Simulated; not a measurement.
**What DFT gives for YCl**

```
Cl Y
1.0
     3.75016    0.00000    0.00000
    -1.87508    3.24773    0.00000
     0.00000   -2.16515    9.16975
Cl Y
2 2
Direct
  0.38830 0.77660 0.16490
  0.61170 0.22340 0.83510
  0.21683 0.43366 0.65049
  0.78317 0.56634 0.34951
```

Single point with PBE, no spin polarisation. Cutoff 420 eV, PAW datasets, 10×10×10 Γ-centred k mesh, fermi-dirac filling (width 0.1 eV).

Problem. Give the Bader charges.

Solution. Bader charges in e: Y +0.79, Cl -0.79. In the mean Y gives up most and Cl takes most.

Problem. What does the stress say?

Solution. The pressure is 1.8 GPa (compression positive), so with the atoms held at these fractions the cell would first expand. The principal stresses 1.3, 1.3, 2.9 GPa differ, so its shape would change too.

Problem. What happens at the Fermi level?

Solution. It is a metal, with about 6.3 states/eV a cell as the mean within 0.25 eV of the Fermi level, mostly Y d (83 %).

Problem. Describe some of the short contacts.

Solution. Cl–Y at 2.75 Å: least valence density 0.25 e/Å³ and ELF 0.13 there. Both are smooth PAW fields, read partly inside the augmentation spheres.

Origin: a database entry at a rescaled volume. Caveats: many states at the Fermi level without spin polarisation, so a magnetic state may lie lower.

Cost: the run behind this (4 atoms in its input) took 37 s of wall time on one thread (processor not recorded). The command was `dft run input.yaml --threads 1 --pin off --max-ram 2560MiB --backend cpu --events-out ev --progress --plain --runs-dir out`. The program was a development build.
